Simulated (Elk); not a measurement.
## ZnS: changing the functional

The structure is cubic, space group F-43m (No. 216). The conventional cell has a = 5.404 Å, b = 5.404 Å, c = 5.404 Å, α = 90.00°, β = 90.00°, γ = 90.00°. Zn (site symmetry -43m) has 4 S at 2.34 Å as nearest neighbours. S (site symmetry -43m) has 4 Zn at 2.34 Å as nearest neighbours.

Kept alike: task band structure; k mesh 9 × 9 × 9; occupations fermi-dirac, width 0.05 eV; no spin polarisation. Program: Elk, all-electron APW+lo. The mesh is that of the run's cell of 2 atoms. No spin-orbit coupling.

```csv
functional,band gap (eV)
LDA,1.859
PBEsol,1.971
TB-mBJ,3.746
```

Gaps are the smaller of the mesh's and the band path's.

What does the functional change here?

The band gap runs from 1.859 (LDA) to 3.746 eV (TB-mBJ). Measured: 3.85 eV at 19 K (arxiv:0911.5022); nearest TB-mBJ, 0.104 eV off. The runs are for a static lattice.

Wall times with 2 atoms in the input: LDA band structure, 36 s; PBEsol band structure, 38 s; TB-mBJ band structure, 3 min. They ran on 4 threads of Intel Xeon at 2.5 GHz (Skylake/Cascade Lake). Each time covers all that its run computed. The hosts were shared, so the times are rough.
